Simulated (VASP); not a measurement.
A run of VASP 6.6.1 is set up as follows.

Contents of INCAR:

```
SYSTEM = SrClF
ALGO = Fast ; EDIFF = 1E-7
ENCUT = 520 ; GGA = PS
ISIF = 2 ; ISMEAR = 0
LASPH = .TRUE. ; LCHARG = .FALSE.
LREAL = .FALSE. ; LWAVE = .FALSE.
NBANDS = 33 ; NELM = 100
PREC = Accurate ; SIGMA = 0.02
```

KPOINTS

```
k-points
0
G
  6 6 4
  0 0 0
```

The input POSCAR:

```
SrClF
1.0
    4.0851960824      0.0000000000      0.0000000000
    0.0000000000      4.0851960824      0.0000000000
    0.0000000000      0.0000000000      6.9132690823
Sr Cl F
2 2 2
Direct
    0.0000000000      0.5000000000      0.7986839807
    0.5000000000      0.0000000000      0.2013160193
    0.5000000000      0.0000000000      0.6436237009
    0.0000000000      0.5000000000      0.3563762991
    0.5000000000      0.5000000000      0.0000000000
    0.0000000000      0.0000000000      0.0000000000
```

Potentials or basis: VASP PAW PBE potentials, release 64 (Sr_sv, Cl, F).

Command:

```sh
$ cat potpaw_PBE.64/Sr_sv/POTCAR potpaw_PBE.64/Cl/POTCAR potpaw_PBE.64/F/POTCAR > POTCAR
$ mpirun -np 1 vasp_std > vasp.out
```

(1) Predict the band gap on the k mesh.

(2) What does it give for the pressure?

(3) What does it give for the largest force?

## Answers

(1) 5.73 eV, direct.

(2) 0.3 GPa.

(3) 0.050 eV/Å.

Caveat: the PAW data sets were made with another functional, which shifts forces and pressure a little.

Run time: the PBEsol single point behind this (6 atoms in its input) took 89 s of wall time on one MPI rank of Intel Xeon 6975P-C (Granite Rapids). The host was shared with other jobs, which can slow a run.
